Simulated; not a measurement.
EuMn2As2:

```
Eu As Mn
1.0
     4.28700    0.00000    0.00000
    -2.14350    3.71265    0.00000
     0.00000    0.00000    7.22500
Eu As Mn
1 2 2
Cartesian
  0.0000 0.0000 0.0000
  2.1435 1.2376 5.3465
  0.0000 2.4751 1.8785
  2.1435 1.2376 2.7455
  0.0000 2.4751 4.4795
```

| Item | Value |
| --- | --- |
| Program | unnamed code |
| Task | relaxation of cell and atoms |
| Functional | PBEsol |
| Dispersion | D4 |
| Potentials or basis | built-in PAW |
| Cutoff | 420 eV (not typed: the program's choice for these potentials) |
| k mesh | 7 × 7 × 4 |
| Occupations | fermi-dirac, width 0.05 eV |
| Spin | collinear spin, ferromagnetic start |
| Starting moments | [7.0, 0.0, 0.0, 4.0, 4.0] μB |

At the start: volume 23.00 Å³/atom.

Question: Where does the relaxation end?

Answer: It ends after 9 steps and the volume is 17.98 Å³/atom (-21.8 %); space group P-3m1 (No. 164, to 0.05 Å); moment 11.01 μB per cell.

Step by step:
```csv
step,energy change (eV),largest force (eV/Å),volume (Å³)
1,0.0000,0.2638,114.99
2,-0.5267,1.1384,99.15
3,-0.7873,0.8637,85.16
4,-0.9274,0.3803,90.92
5,-0.9509,0.1033,89.77
6,-0.9519,0.0555,90.09
7,-0.9526,0.0147,89.95
8,-0.9527,0.0006,89.88
9,-0.9472,0.0004,89.88
```

Final structure:
```
CELL_PARAMETERS angstrom
3.87092 0.00000 0.00000
-1.93546 3.35232 0.00000
0.00000 0.00000 6.92612
ATOMIC_POSITIONS crystal
Eu 0.00000 0.00000 0.00000
As 0.66667 0.33333 0.72811
As 0.33333 0.66667 0.27189
Mn 0.66667 0.33333 0.38830
Mn 0.33333 0.66667 0.61170
```

Caveat: the volume moved by over 15 %; the plane-wave basis is chosen anew once the cell has moved, so the energies of steps on either side of that aren't comparable; the volume moved by -22 % from the deposited cell, more than functionals usually miss; without U or exact exchange the f levels are misplaced, which can shift volumes; only a ferromagnetic start was run, and an antiferromagnetic order may lie lower in energy; the PAW data sets come from PBE, with cores solved anew for the run's functional, which leaves a small shift of forces and pressure.

Cost: the PBEsol+D4 cell relaxation behind this (5 atoms in its input) took 2.5 min of wall time on 2 threads of AMD EPYC 7R13 (Zen 3), with a peak memory of 0.82 GiB. Launch command: `dft run input.yaml --threads 2 --pin off --max-ram 5632MiB --backend cpu --events-out ev --progress --plain --runs-dir out`. The host was shared, so the time is rough. The program was a development build.
